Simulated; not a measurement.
# LiF: elastic constants, part 2 of 3

Aim: the elastic tensor from the stress of slightly strained cells, and the moduli that follow. Runs: reference run (LAPW); ions clamped (LAPW); at 30 GPa (LAPW). Companion runs by PAW are cited.

DFT LDA. Earlier steps stand in the parts before.

## Step 3: Ions clamped, LAPW

Contents of input.yaml:

```yaml
crystal:
  lattice:
    - [0.0, 1.95446638099, 1.95446638099]
    - [1.95446638099, 0.0, 1.95446638099]
    - [1.95446638099, 1.95446638099, 0.0]
  atoms:
    - { symbol: Li, position: [0.0, 0.0, 0.0] }
    - { symbol: F, position: [0.5, 0.5, 0.5] }
kpoints:
  mp_grid: { grid: [10, 10, 10] }
scf:
  occupations: { method: fixed }
hamiltonian:
  xc: lda
  pseudopotentials: { kind: all_electron, lapw: { basis_error: 0.001 } }
elastic:
  mode: clamped_ion
  stencil: two_point
  amplitude: 0.008
```

Run with:

```console
dft run input.yaml --threads 1 --pin off --max-ram 1228MiB --backend cpu --events-out ev --progress --plain --runs-dir out
```

Log:

```text
LAPW: plane waves up to 9.183 Å⁻¹, error target 1.0e-3 eV per atom; small_component_spin mean_spin; Li in spheres of 0.843 Å, 3 of its electrons in bands, Dirac shells []; F in spheres of 1.053 Å, 7 of its electrons in bands, Dirac shells [] (how accurate: hamiltonian.pseudopotentials.lapw.basis_error, Limitations)
Engine: dft
Pseudopotentials: kind: all_electron
Pseudopotential: Li, LAPW, valence charge 3, lapw/all_electron/scalar/gaussian/Li, Koelling and Harmon's equation, gaussian nucleus
Pseudopotential: F, LAPW, valence charge 7, lapw/all_electron/scalar/gaussian/F, Koelling and Harmon's equation, gaussian nucleus
Functional definition: SPW92
  exchange = slater_x
  correlation = pw_c
davidson cushion auto → on  (no smearing: the cushion is to keep the highest requested band from converging to the state above it; pin scf.eigensolver.cushion to override)
Crystal: 2 atoms, lattice volume = 14.932 Å³
Basis set: ecut = 321.2801185404604 eV, 181 PW (Γ), exchange–correlation at level 2
Bands: 9, of which v1, the nominal top of the filled ones, is band 5 counted from 1 (4 counted from 0)
Symmetry: 48 space group operations
Space group: Fm-3m (ITA 225), of the structure as read, at distance tolerance 2.5e-5 Å
k-points: 47 of 1000
Non-local potential: Li, projectors of the file, none
Non-local potential: F, projectors of the file, none
Initial density: superposition of atomic densities (chi_scale 0.1, normalization cell, long waves kept (reshape's long-wave potential 0.00 eV rms))
Initial wavefunctions: plane waves of lowest kinetic energy (no species holds an atomic orbital)
Functional: x = slater, c = lda
iter 1 solved again at ethr=4.14e-3 eV; its pass at ethr=1.00e-1 eV (dr2=4.14e-1 eV) is discarded
SCF iter   1: F=—  HF=-2909.644142 eV  |F-HF|=—  |Δ(HF+E_count)|=         —  Δρ=5.63e-2  dr2=4.14e-1  ethr=4.14e-3  ⟨swp⟩=2.0  Hψ=2975  notcnv=0
preconditioner: auto → none  [insulator: Δε(μ)=11.119 eV  Ē_g=24.590 eV  n_scr=0 (ndim 8)  ℏωp=27.2 eV  f_vac=0.000  ε∞_Penn≈2.2]
iter 2 solved again at ethr=2.22e-5 eV; its pass at ethr=4.14e-3 eV (dr2=2.22e-3 eV) is discarded
SCF iter   2: F=—  HF=-2909.240223 eV  |F-HF|=—  |Δ(HF+E_count)|=   4.04e-1  Δρ=5.93e-3  dr2=2.23e-3  ethr=2.22e-5  ⟨swp⟩=3.0  Hψ=2451  notcnv=0  defer=2
SCF iter   3: F=—  HF=-2909.177247 eV  |F-HF|=—  |Δ(HF+E_count)|=   6.30e-2  Δρ=9.91e-3  dr2=1.28e-2  ethr=2.22e-5  ⟨swp⟩=3.0  Hψ=1612  notcnv=0  defer=1
SCF iter   4: F=—  HF=-2909.173979 eV  |F-HF|=—  |Δ(HF+E_count)|=   3.27e-3  Δρ=8.08e-4  dr2=7.75e-5  ethr=2.22e-5  ⟨swp⟩=3.0  Hψ=1457  notcnv=0
SCF iter   5: F=—  HF=-2909.174003 eV  |F-HF|=—  |Δ(HF+E_count)|=   2.33e-5  Δρ=1.65e-4  dr2=3.46e-6  ethr=7.75e-7  ⟨swp⟩=2.4  Hψ=1287  notcnv=0
SCF iter   6: F=—  HF=-2909.174003 eV  |F-HF|=—  |Δ(HF+E_count)|=   4.88e-9  Δρ=4.67e-6  dr2=2.42e-9  ethr=3.46e-8  ⟨swp⟩=2.3  Hψ=1284  notcnv=0
SCF iter   7: F=—  HF=-2909.174003 eV  |F-HF|=—  |Δ(HF+E_count)|=   1.83e-9  Δρ=2.01e-7  dr2=3.89e-12  ethr=2.42e-11  ⟨swp⟩=3.5  Hψ=1603  notcnv=0
SCF iter   8: F=-2909.174003 eV  HF=-2909.174003 eV  |F-HF|=9.09e-13  |Δ(HF+E_count)|=  5.00e-12  Δρ=5.16e-9  dr2=3.27e-15  ethr=1.00e-12  ⟨swp⟩=2.0  Hψ=1269  notcnv=0
SCF 1 converged in 8 iterations: F = -2909.174003 eV  dr2 = 3.27e-15
Crystal: 2 atoms, lattice volume = 14.812 Å³
Basis set: ecut = 323.00511763160506 eV, 181 PW (Γ), exchange–correlation at level 2
Symmetry: 16 space group operations
k-points: 102 of 1000
Initial density: handed on by an earlier stage of this run
Initial wavefunctions: plane waves of lowest kinetic energy (no species holds an atomic orbital; no wavefunctions were taken with the density)
iter 1 solved again at ethr=2.71e-7 eV; its pass at ethr=1.00e-1 eV (dr2=2.71e-5 eV) is discarded
SCF iter   1: F=—  HF=-2909.173452 eV  |F-HF|=—  |Δ(HF+E_count)|=         —  Δρ=4.51e-4  dr2=2.39e-5  ethr=2.71e-7  ⟨swp⟩=4.5  Hψ=8138  notcnv=0
preconditioner: auto → none  [insulator: Δε(μ)=9.744 eV  Ē_g=23.291 eV  n_scr=0 (ndim 8)  ℏωp=27.3 eV  f_vac=0.000  ε∞_Penn≈2.4]
SCF iter   2: F=—  HF=-2909.173446 eV  |F-HF|=—  |Δ(HF+E_count)|=   5.94e-6  Δρ=2.13e-4  dr2=5.34e-6  ethr=2.39e-7  ⟨swp⟩=2.0  Hψ=2754  notcnv=0
iter 3 solved again at ethr=2.02e-9 eV; its pass at ethr=5.34e-8 eV (dr2=2.02e-7 eV) is discarded
SCF iter   3: F=—  HF=-2909.173446 eV  |F-HF|=—  |Δ(HF+E_count)|=   4.06e-7  Δρ=4.21e-5  dr2=2.02e-7  ethr=2.02e-9  ⟨swp⟩=2.0  Hψ=4998  notcnv=0
SCF iter   4: F=—  HF=-2909.173445 eV  |F-HF|=—  |Δ(HF+E_count)|=   5.70e-7  Δρ=8.38e-6  dr2=4.20e-9  ethr=2.02e-9  ⟨swp⟩=2.1  Hψ=2765  notcnv=0
SCF iter   5: F=—  HF=-2909.173445 eV  |F-HF|=—  |Δ(HF+E_count)|=   2.81e-9  Δρ=2.77e-7  dr2=3.57e-12  ethr=4.20e-11  ⟨swp⟩=3.0  Hψ=3150  notcnv=0
SCF iter   6: F=-2909.173445 eV  HF=-2909.173445 eV  |F-HF|=9.09e-13  |Δ(HF+E_count)|=  1.27e-11  Δρ=1.69e-8  dr2=1.07e-14  ethr=1.00e-12  ⟨swp⟩=2.0  Hψ=2754  notcnv=0
SCF 2 converged in 6 iterations: F = -2909.173445 eV  dr2 = 1.07e-14
Crystal: 2 atoms, lattice volume = 15.051 Å³
Basis set: ecut = 319.5779672269975 eV, 181 PW (Γ), exchange–correlation at level 2
iter 1 solved again at ethr=2.26e-7 eV; its pass at ethr=1.00e-1 eV (dr2=2.26e-5 eV) is discarded
SCF iter   1: F=—  HF=-2909.173614 eV  |F-HF|=—  |Δ(HF+E_count)|=         —  Δρ=4.42e-4  dr2=2.38e-5  ethr=2.26e-7  ⟨swp⟩=4.6  Hψ=8182  notcnv=0
preconditioner: auto → none  [insulator: Δε(μ)=9.579 eV  Ē_g=23.112 eV  n_scr=0 (ndim 8)  ℏωp=27.1 eV  f_vac=0.000  ε∞_Penn≈2.4]
SCF iter   2: F=—  HF=-2909.173608 eV  |F-HF|=—  |Δ(HF+E_count)|=   5.91e-6  Δρ=2.08e-4  dr2=5.28e-6  ethr=2.26e-7  ⟨swp⟩=2.0  Hψ=2754  notcnv=0
iter 3 solved again at ethr=3.05e-9 eV; its pass at ethr=5.28e-8 eV (dr2=3.05e-7 eV) is discarded
SCF iter   3: F=—  HF=-2909.173608 eV  |F-HF|=—  |Δ(HF+E_count)|=   2.28e-7  Δρ=5.07e-5  dr2=3.04e-7  ethr=3.05e-9  ⟨swp⟩=2.0  Hψ=4998  notcnv=0
SCF iter   4: F=—  HF=-2909.173607 eV  |F-HF|=—  |Δ(HF+E_count)|=   7.32e-7  Δρ=8.28e-6  dr2=4.15e-9  ethr=3.04e-9  ⟨swp⟩=2.0  Hψ=2757  notcnv=0
SCF iter   5: F=—  HF=-2909.173607 eV  |F-HF|=—  |Δ(HF+E_count)|=   2.68e-9  Δρ=2.38e-7  dr2=2.71e-12  ethr=4.15e-11  ⟨swp⟩=3.0  Hψ=3148  notcnv=0
SCF iter   6: F=-2909.173607 eV  HF=-2909.173607 eV  |F-HF|=9.09e-13  |Δ(HF+E_count)|=  1.18e-11  Δρ=2.35e-8  dr2=2.45e-14  ethr=1.00e-12  ⟨swp⟩=2.0  Hψ=2755  notcnv=0
SCF 3 converged in 6 iterations: F = -2909.173607 eV  dr2 = 2.45e-14
Basis set: ecut = 321.2835455740853 eV, 181 PW (Γ), exchange–correlation at level 2
Symmetry: 8 space group operations
k-points: 171 of 1000
iter 1 solved again at ethr=2.58e-8 eV; its pass at ethr=1.00e-1 eV (dr2=2.58e-6 eV) is discarded
SCF iter   1: F=—  HF=-2909.173796 eV  |F-HF|=—  |Δ(HF+E_count)|=         —  Δρ=1.31e-4  dr2=1.14e-6  ethr=2.58e-8  ⟨swp⟩=5.3  Hψ=14695  notcnv=0
preconditioner: auto → none  [insulator: Δε(μ)=9.650 eV  Ē_g=23.200 eV  n_scr=0 (ndim 8)  ℏωp=27.2 eV  f_vac=0.000  ε∞_Penn≈2.4]
SCF iter   2: F=—  HF=-2909.173797 eV  |F-HF|=—  |Δ(HF+E_count)|=   1.01e-6  Δρ=6.87e-5  dr2=2.99e-7  ethr=1.14e-8  ⟨swp⟩=2.0  Hψ=4618  notcnv=0  defer=1
iter 3 solved again at ethr=3.47e-12 eV; its pass at ethr=2.99e-9 eV (dr2=3.47e-10 eV) is discarded
SCF iter   3: F=—  HF=-2909.173798 eV  |F-HF|=—  |Δ(HF+E_count)|=   4.00e-7  Δρ=2.70e-6  dr2=3.45e-10  ethr=3.47e-12  ⟨swp⟩=3.1  Hψ=9569  notcnv=0
SCF iter   4: F=—  HF=-2909.173798 eV  |F-HF|=—  |Δ(HF+E_count)|=  3.27e-10  Δρ=9.20e-8  dr2=1.01e-12  ethr=3.45e-12  ⟨swp⟩=3.0  Hψ=5294  notcnv=0
SCF iter   5: F=—  HF=-2909.173798 eV  |F-HF|=—  |Δ(HF+E_count)|=  1.36e-12  Δρ=7.99e-8  dr2=7.72e-13  ethr=1.00e-12  ⟨swp⟩=2.0  Hψ=4617  notcnv=0
SCF iter   6: F=-2909.173798 eV  HF=-2909.173798 eV  |F-HF|=1.36e-12  |Δ(HF+E_count)|=  2.27e-12  Δρ=5.15e-9  dr2=2.29e-15  ethr=1.00e-12  ⟨swp⟩=2.0  Hψ=4617  notcnv=0
SCF 4 converged in 6 iterations: F = -2909.173798 eV  dr2 = 2.29e-15
iter 1 solved again at ethr=2.23e-8 eV; its pass at ethr=1.00e-1 eV (dr2=2.23e-6 eV) is discarded
SCF iter   1: F=—  HF=-2909.173796 eV  |F-HF|=—  |Δ(HF+E_count)|=         —  Δρ=1.31e-4  dr2=1.14e-6  ethr=2.23e-8  ⟨swp⟩=5.3  Hψ=14742  notcnv=0
SCF iter   2: F=—  HF=-2909.173797 eV  |F-HF|=—  |Δ(HF+E_count)|=   1.01e-6  Δρ=6.87e-5  dr2=2.99e-7  ethr=1.14e-8  ⟨swp⟩=2.0  Hψ=4617  notcnv=0
iter 3 solved again at ethr=3.46e-12 eV; its pass at ethr=2.99e-9 eV (dr2=3.46e-10 eV) is discarded
SCF iter   3: F=—  HF=-2909.173798 eV  |F-HF|=—  |Δ(HF+E_count)|=   4.00e-7  Δρ=2.70e-6  dr2=3.43e-10  ethr=3.46e-12  ⟨swp⟩=3.1  Hψ=9567  notcnv=0
SCF iter   4: F=—  HF=-2909.173798 eV  |F-HF|=—  |Δ(HF+E_count)|=  3.31e-10  Δρ=6.09e-8  dr2=4.17e-13  ethr=3.43e-12  ⟨swp⟩=3.0  Hψ=5295  notcnv=0
SCF iter   5: F=—  HF=-2909.173798 eV  |F-HF|=—  |Δ(HF+E_count)|=  2.27e-12  Δρ=5.07e-8  dr2=3.12e-13  ethr=1.00e-12  ⟨swp⟩=2.0  Hψ=4617  notcnv=0
SCF iter   6: F=-2909.173798 eV  HF=-2909.173798 eV  |F-HF|=1.36e-12  |Δ(HF+E_count)|=  2.27e-12  Δρ=4.14e-9  dr2=1.51e-15  ethr=1.00e-12  ⟨swp⟩=2.0  Hψ=4617  notcnv=0
SCF 5 converged in 6 iterations: F = -2909.173798 eV  dr2 = 1.51e-15
SCF converged after 8 iterations
Free energy (F): -2909.174003 eV
Harris-Foulkes:  -2909.174003 eV  (|F-HF|=9.09e-13)
Internal energy: -2909.174003 eV  (E = F + TS)
E sigma→0 (E₀):  -2909.174003 eV
Fermi energy:    1.220750 eV
--- Per-component energies (eV) ---
  E_band       = -113.429015
  E_kinetic    = 2899.402497
  E_xc         = -317.896927
  E_electrostatic = -5490.679573  (all electrons and nuclei)
  E_smearing   = -0.000000  (= −TS)
  E_closure    = 0.000000  (closes the sum)
  E_atoms      = -2898.672788  (free atoms, spherical and without spin; not in F)
  Σ components = -2909.174003   (vs F -2909.174003, Δ=0.00e0)
  Basis errors (estimates in eV, not in F): energy 3.0e-4 per atom: plane waves 3.0e-4 (1.7e-4 summed), levels above the bands 0.0e0, relativity 4.3e-9, radial functions 4.1e-6, core shells 1.1e-7; eigenvalues (radial functions only) 1.4e-5; not estimated: angular momenta, meshes, grids; target (lapw.basis_error) 1.0e-3; muffin-tin radii Li 0.843 Å, F 1.053 Å
--- Forces (eV/Å), atoms counted from 1 ---
  atom   1  Li     0.00000000    -0.00000000    -0.00000000
  atom   2  F     -0.00000000     0.00000000     0.00000000
  max |Σ_I F_I| component: 4.83e-30 eV/Å
--- Stress (GPa, compression-positive) ---
        0.087819       0.000000      -0.000000
        0.000000       0.087819      -0.000000
       -0.000000      -0.000000       0.087819
  P = ⅓ Tr σ = 0.0878 GPa (0.878 kbar)
--- Band table (eV; the first three rows and the last of 47) ---
  k-point 0: bands = ["-38.3442", "-18.6168", "1.2208", "1.2208", "1.2208", "10.8947", "25.8607", "25.8607", "25.8607"]
  k-point 1: bands = ["-38.3346", "-18.5727", "0.8984", "1.1940", "1.1940", "11.1755", "22.9230", "24.4626", "24.4626"]
  k-point 2: bands = ["-38.3094", "-18.4534", "0.1219", "1.1256", "1.1256", "11.7627", "20.4038", "22.8589", "22.8589"]
  k-point 46: bands = ["-38.2165", "-17.7861", "-1.5800", "-0.8606", "0.2940", "16.5320", "16.7408", "19.1377", "21.4221"]
--- Elastic constants: 2 strain directions × 2 members + reference (group order 48) ---
  dense FFT box of the reference and of every strained cell: 18×18×18
  strains applied: 11, 23; error gains: componentwise 1.00 (the most a stress slope's error grows in a printed constant), spectral 1.73 (1 for all six strains in a standard setting)
  C = ∂σ_k/∂η_j (tension-positive GPa; Voigt order 11 22 33 23 13 12):
       159.829     50.849     50.849     -0.000     -0.000      0.000
        50.849    159.829     50.849      0.000     -0.000     -0.000
        50.849     50.849    159.829      0.000     -0.000      0.000
        -0.000      0.000      0.000     68.708     -0.000      0.000
         0.000     -0.000      0.000      0.000     68.708      0.000
        -0.000      0.000     -0.000     -0.000     -0.000     68.708
  reference stress σ⁰ (GPa):     -0.088     -0.088     -0.088      0.000      0.000     -0.000
  no Pulay correction (none for the plane-wave cutoff is built on LAPW): the batch's stresses and constants are at fixed plane waves
  C* (energy form; C + prestress term) asymmetry max|C*_kj − C*_jk| = 4.169e-16 GPa — a small one proves nothing (zero by symmetry where the batch's group is 432, −43m or m−3m); a large one is finite-difference/SCF noise where every solve meets its electron count
  moduli (Voigt/Reuss/Hill, GPa): K = 87.18/87.18/87.18   G = 63.02/62.21/62.62   E = 151.56   ν = 0.210
  mechanically stable: yes (min eigenvalue of sym C = 68.71 GPa)
  where every solve meets its electron count the energy-path curvature estimates C_jj along a normal strain and C_jj − ¼(σ⁰_aa + σ⁰_bb) along a shear (ab), closely only under elastic.basis: deformed
  strain η (Voigt 11):  stress-route row diagonal C_11 = 159.83 GPa, energy-path curvature d²(F+E_count)/dδ²/Ω₀ = 159.72 GPa
         δ    σ_11 (GPa)             F (eV)   n_scf  n_hpsi   n_pw
    -8.000e-3      -1.4293       -2909.1734452       6   25473    204
     8.000e-3       1.1280       -2909.1736074       6   25494    204
  strain η (Voigt 23):  stress-route row diagonal C_44 = 68.71 GPa, energy-path curvature d²(F+E_count)/dδ²/Ω₀ = 68.75 GPa
         δ    σ_23 (GPa)             F (eV)   n_scf  n_hpsi   n_pw
    -8.000e-3      -0.5497       -2909.1737976       6   44952    204
     8.000e-3       0.5497       -2909.1737976       6   44987    204
```

Run time: 61 s. Hardware: 1 thread of Arm Neoverse N1, shared host; peak memory 0.35 GiB.

C in GPa (Voigt order xx, yy, zz, yz, xz, xy):

```
159.8  50.8  50.8   0.0   0.0   0.0
 50.8 159.8  50.8   0.0   0.0   0.0
 50.8  50.8 159.8   0.0   0.0   0.0
  0.0   0.0   0.0  68.7   0.0   0.0
  0.0   0.0   0.0   0.0  68.7   0.0
  0.0   0.0   0.0   0.0   0.0  68.7
```

(Part 2 of 3 ends here.)
